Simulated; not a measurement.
CuSiO3:

```xyz
10
Lattice="8.9581 0.0000 0.0000 0.0000 2.8603 0.0000 0.0000 0.0000 4.9182" Properties=species:S:1:pos:R:3 pbc="T T T"
Cu    0.0000    0.0000    2.4591
Cu    4.4791    0.0000    2.4591
Si    2.2395    1.4301    0.6007
Si    6.7186    1.4301    4.3175
O     6.7186    0.0000    0.2694
O     2.2395    0.0000    4.6489
O     0.8712    1.4301    1.4968
O     8.0869    1.4301    3.4214
O     3.6079    1.4301    1.4968
O     5.3503    1.4301    3.4214
```

The cell is a database's computed one.

Base run:

| Quantity | Value |
| --- | --- |
| Program | unnamed code |
| Functional | PBEsol |
| Potentials or basis | built-in PAW |
| Cutoff | 420 eV (not typed: the program's choice for these potentials) |
| k mesh | 3 × 9 × 6 |
| Occupations | fermi-dirac, width 0.05 eV |
| Spin | no spin polarisation |
| Hubbard terms | Cu d U = 6 eV |

Its results: band gap on the k mesh none (metal or under the smearing width); pressure -2.1 GPa; largest force 0.318 eV/Å.

**Question.** The run is repeated on the same cell with these changes: hubbard terms from Cu d U = 6 eV to Cu d U = 1 eV. What comes out?

**Answer.** Band gap on the k mesh none (metal or under the smearing width); pressure -3.0 GPa; largest force 0.552 eV/Å.

Caveats: the run has no spin polarisation; U without spin polarisation on a metal has little footing; the PAW data sets come from PBE, with cores solved anew for the run's functional, which leaves a small shift of forces and pressure; the density of states is complete only up to the lowest level of the last band computed.

Cost: of two timed runs behind this (inputs of 10 atoms), the shorter needed 6.9 s of wall time and the longer 7.3 s, on 4 threads of AMD EPYC 9R45 (Zen 5). Launch command: `dft run input.yaml --threads 4 --pin off --max-ram 11264MiB --backend cpu --events-out ev --progress --plain --runs-dir out`. The hosts were shared, so the times are rough. The program was a development build.
